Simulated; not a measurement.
Input and command of a calculation (plane waves; scalar-relativistic PAW potentials unless the input names others):

```yaml
crystal:
  lattice:
    - [0.0, 1.9379472851, 1.9379472851]
    - [1.9379472851, 0.0, 1.9379472851]
    - [1.9379472851, 1.9379472851, 0.0]
  atoms:
    - { symbol: Re, position: [0.0, 0.0, 0.0] }
basis:
  ecutwfc: 420
kpoints:
  mp_grid: { grid: [18, 18, 18] }
hamiltonian:
  xc: pbe
scf:
  occupations: { method: gaussian, width: 0.1 }
  mixing: { algorithm: anderson, beta: 1.0, ndim: 1, preconditioner: none }
  max_iter: 60
output:
  forces: true
  eigenvalues: true
  stress: true
```

```bash
dft run input.yaml --threads 1 --pin off --max-ram 2560MiB --backend cpu --events-out ev --progress --plain --runs-dir out
```

Abridged log:
```
Pseudopotentials: kind: paw
Pseudopotential: Re, paw, valence charge 15, recommended cutoff 420 eV (normal)
Functional definition: PBE
Crystal: 1 atom, lattice volume = 14.556 Å³
Basis set: ecut = 420 eV, 283 PW (Γ), exchange–correlation on 40×40×40 points (8 copies of the dense FFT grid, shifted against one another)
Bands: 12, of which v1, the nominal top of the filled ones, is band 8 counted from 1 (7 counted from 0)
Symmetry: 48 space group operations
Space group: Fm-3m (ITA 225), of the structure as read, at distance tolerance 2.4e-5 Å
k-points: 195 of 5832
Initial density: superposition of atomic densities (neutral atoms: chi_scale 0, normalization atom), corrected by the library's trained network
Initial wavefunctions: pseudopotential atomic-orbital guess
Functional: x = pbe(κ = 0.804, μ = 0.21951497), c = pbe(β = 0.06672455)
SCF iter   1: F=—  HF=-10867.997176 eV  |F-HF|=—  |Δ(HF+E_count)|=         —  Δρ=6.05e-3  dr2=1.40e-3  ethr=1.77e-3  ⟨swp⟩=5.0  Hψ=12343  notcnv=0
SCF iter   2: F=—  HF=-10867.998034 eV  |F-HF|=—  |Δ(HF+E_count)|=   8.58e-4  Δρ=1.10e-3  dr2=1.69e-4  ethr=9.32e-6  ⟨swp⟩=2.4  Hψ=4886  notcnv=0
SCF iter   3: F=—  HF=-10867.998021 eV  |F-HF|=—  |Δ(HF+E_count)|=   1.30e-5  Δρ=9.53e-4  dr2=1.30e-4  ethr=1.12e-6  ⟨swp⟩=2.0  Hψ=3746  notcnv=0
SCF iter   4: F=—  HF=-10867.998007 eV  |F-HF|=—  |Δ(HF+E_count)|=   1.44e-5  Δρ=8.34e-4  dr2=1.00e-4  ethr=8.68e-7  ⟨swp⟩=2.0  Hψ=3745  notcnv=0
SCF iter   5: F=—  HF=-10867.997995 eV  |F-HF|=—  |Δ(HF+E_count)|=   1.15e-5  Δρ=7.31e-4  dr2=7.67e-5  ethr=6.66e-7  ⟨swp⟩=2.0  Hψ=3745  notcnv=0
SCF iter   6: F=—  HF=-10867.997987 eV  |F-HF|=—  |Δ(HF+E_count)|=   7.86e-6  Δρ=6.40e-4  dr2=5.89e-5  ethr=5.11e-7  ⟨swp⟩=2.0  Hψ=3745  notcnv=0
SCF iter   7: F=—  HF=-10867.997981 eV  |F-HF|=—  |Δ(HF+E_count)|=   6.07e-6  Δρ=5.61e-4  dr2=4.52e-5  ethr=3.93e-7  ⟨swp⟩=2.0  Hψ=3745  notcnv=0
SCF iter   8: F=—  HF=-10867.997977 eV  |F-HF|=—  |Δ(HF+E_count)|=   4.64e-6  Δρ=4.91e-4  dr2=3.47e-5  ethr=3.01e-7  ⟨swp⟩=2.0  Hψ=3745  notcnv=0
   ...
SCF iter  24: F=—  HF=-10867.997962 eV  |F-HF|=—  |Δ(HF+E_count)|=   6.74e-8  Δρ=5.92e-5  dr2=5.04e-7  ethr=4.37e-9  ⟨swp⟩=2.0  Hψ=3745  notcnv=0
SCF iter  25: F=—  HF=-10867.997962 eV  |F-HF|=—  |Δ(HF+E_count)|=   5.18e-8  Δρ=5.19e-5  dr2=3.86e-7  ethr=3.36e-9  ⟨swp⟩=2.0  Hψ=3745  notcnv=0
SCF iter  26: F=—  HF=-10867.997961 eV  |F-HF|=—  |Δ(HF+E_count)|=   3.97e-8  Δρ=4.54e-5  dr2=2.97e-7  ethr=2.58e-9  ⟨swp⟩=2.0  Hψ=3745  notcnv=0
SCF iter  27: F=—  HF=-10867.997961 eV  |F-HF|=—  |Δ(HF+E_count)|=   3.05e-8  Δρ=3.98e-5  dr2=2.28e-7  ethr=1.98e-9  ⟨swp⟩=2.0  Hψ=3745  notcnv=0
SCF iter  28: F=—  HF=-10867.997961 eV  |F-HF|=—  |Δ(HF+E_count)|=   2.34e-8  Δρ=3.49e-5  dr2=1.75e-7  ethr=1.52e-9  ⟨swp⟩=2.0  Hψ=3745  notcnv=0
SCF iter  29: F=—  HF=-10867.997961 eV  |F-HF|=—  |Δ(HF+E_count)|=   1.80e-8  Δρ=3.05e-5  dr2=1.34e-7  ethr=1.16e-9  ⟨swp⟩=2.0  Hψ=3745  notcnv=0
SCF iter  30: F=—  HF=-10867.997961 eV  |F-HF|=—  |Δ(HF+E_count)|=   1.38e-8  Δρ=2.68e-5  dr2=1.03e-7  ethr=8.94e-10  ⟨swp⟩=2.0  Hψ=3745  notcnv=0
SCF iter  31: F=-10867.997961 eV  HF=-10867.997961 eV  |F-HF|=6.56e-8  |Δ(HF+E_count)|=   1.06e-8  Δρ=2.35e-5  dr2=7.90e-8  ethr=6.67e-10  ⟨swp⟩=5.5  Hψ=10372  notcnv=0
SCF 1 converged in 31 iterations: F = -10867.997961 eV  dr2 = 7.90e-8
SCF converged after 31 iterations
Stability not checked: this state was not tested for a lower state beside it, because the mixer in use, unlike msr1, does not test its closes by its own steps (another_mixer; see scf.mixing.algorithm and scf.lower_state_search)
Free energy (F): -10867.997961 eV
Harris-Foulkes:  -10867.997961 eV  (|F-HF|=6.56e-8)
Internal energy: -10867.993697 eV  (E = F + TS)
E sigma→0 (E₀):  -10867.995829 eV
Entropy (-TS):   -0.004264 eV (-4.264 meV/atom)
Fermi energy:    24.554580 eV
--- Forces (eV/Å), atoms counted from 1 ---
  atom   1  Re     0.00000000     0.00000000     0.00000000
--- Stress (GPa, compression-positive) ---
       11.806003       0.000000       0.000000
        0.000000      11.806003       0.000000
        0.000000       0.000000      11.806003
  P = ⅓ Tr σ = 11.8060 GPa (118.060 kbar)
```

One setting here is unusual or wrong in general: mixing far too strong (scf.mixing: not typed → {"algorithm": "anderson", "beta": 1.0, "ndim": 1, "preconditioner": "none"}). For this cell it did little harm to the result: the run converged in 31 SCF iterations (reference: 6) with an energy at zero smearing within 0.01 meV/atom of the reference's, pressure 11.81 GPa, largest force 0.000 eV/Å, no gap on the mesh. A reference run from the same start on usual settings converged with pressure 11.81 GPa, largest force 0.000 eV/Å, no gap on the mesh.

The run took 5.9 s on 1 thread of Arm Neoverse V1, with other jobs on the host, peak memory 0.28 GiB.